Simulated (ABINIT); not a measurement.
Crystal: TiTeSe.

```xyz
3
Lattice="3.6851 0.0000 0.0000 -1.8426 3.1914 0.0000 0.0000 0.0000 6.6348" Properties=species:S:1:pos:R:3 pbc="T T T"
Te    1.8426    1.0638    1.6698
Se    0.0000    2.1276    5.1062
Ti    0.0000    0.0000    6.4935
```

The cell comes from a database or a generator and needn't be the stable form of this composition.

```yaml
Program: ABINIT 10.8.3 (patched build)
Task: relaxation of cell and atoms
Functional: PBEsol
Potentials_or_basis: PseudoDojo NC SR PBEsol v0.4.1 standard
Cutoff: 1170 eV
k_mesh: 5 × 5 × 2
Occupations: fermi-dirac, width 0.05 eV
Spin: no spin polarisation
```

At the start: pressure -2.6 GPa; volume 26.01 Å³/atom.

Problem. How do energy, volume and symmetry change on relaxing?

Solution. Over 12 steps the energy falls by 17.3 meV/atom and the volume is 23.66 Å³/atom (-9.0 %); space group P3m1 (No. 156, to 0.05 Å).

Step by step:
```csv
step,energy change (eV),largest force (eV/Å),pressure (GPa),volume (Å³)
1,0.0000,0.1589,-2.56,78.03
2,-0.0103,0.1235,-2.04,77.42
3,-0.0303,0.3038,0.22,74.89
4,-0.0320,0.2770,0.16,74.84
5,-0.0394,0.0695,-0.18,74.15
6,-0.0398,0.0597,-0.19,74.11
7,-0.0430,0.1926,-0.04,73.20
8,-0.0439,0.2257,0.01,72.91
9,-0.0483,0.2904,0.23,71.23
10,-0.0504,0.2046,0.18,70.84
11,-0.0520,0.0152,-0.04,70.98
12,-0.0520,0.0014,-0.01,70.99
```

Final structure:
```
CELL_PARAMETERS angstrom
3.59947 0.00000 0.00000
-1.79974 3.11724 0.00000
0.00000 0.00000 6.32687
ATOMIC_POSITIONS crystal
Te 0.66667 0.33333 0.26755
Se 0.33333 0.66667 0.75487
Ti 0.00000 0.00000 0.97758
```

Caveat: the k mesh is coarse (spacing up to 0.47 Å⁻¹), so the values aren't converged; this functional lacks dispersion, which binds the layers, so the pressure and a relaxed spacing across them are unreliable.

Time and hardware: the PBEsol cell relaxation behind this (3 atoms in its input) took 18 min of wall time on one thread of Arm Neoverse V2. Launch command: `abinit run.abi > log 2>&1`. The host was shared, so the time is rough.
